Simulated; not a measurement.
GeSe2:

```xyz
6
Lattice="-2.9683 2.9683 4.7857 2.9683 -2.9683 4.7857 2.9683 2.9683 -4.7857" Properties=species:S:1:pos:R:3 pbc="T T T"
Se    1.4842    1.4127   -1.1964
Se    1.4127    4.4525    1.1964
Se    1.5557   -1.4842    5.9821
Se    1.4842    1.5557    3.5892
Ge    0.0000    0.0000    0.0000
Ge    0.0000    2.9683    2.3928
```

The cell comes from a database or a generator and needn't be the stable form of this composition.

Base run:

- Program: an electronic-structure code
- Functional: r2SCAN
- Potentials or basis: built-in PAW
- Cutoff: 500 eV (not typed: the program's choice for these potentials)
- k mesh: 6 × 6 × 6
- Occupations: fermi-dirac, width 0.05 eV
- Spin: no spin polarisation

Its results: band gap on the k mesh 1.98 eV, indirect (least direct gap 2.22 eV); pressure 0.0 GPa; largest force 0.018 eV/Å.

Problem. The run is repeated on the same cell with these changes: functional from r2SCAN to LDA; cutoff from 500 eV (not typed: the program's choice for these potentials) to 420 eV (not typed: the program's choice for these potentials). What comes out?

Solution. Band gap on the k mesh 1.52 eV, indirect (least direct gap 1.60 eV); pressure -1.8 GPa; largest force 0.026 eV/Å.

r2SCAN gives the wider gap, since meta-GGAs in the generalised Kohn-Sham scheme recover part of the derivative discontinuity.

Caveats: the PAW data sets come from PBE, with cores solved anew for the run's functional, which leaves a small shift of forces and pressure.

Wall time of the runs with 6 atoms in the input: r2SCAN band structure, 94 s; LDA band structure, 98 s. They ran on one thread of Intel Xeon at 2.3 GHz. Launch command: `dft run input.yaml --threads 1 --pin off --max-ram 3584MiB --backend cpu --events-out ev --progress --plain --runs-dir out`. This isn't a like-for-like benchmark. The hosts were shared, and the program was a development build.
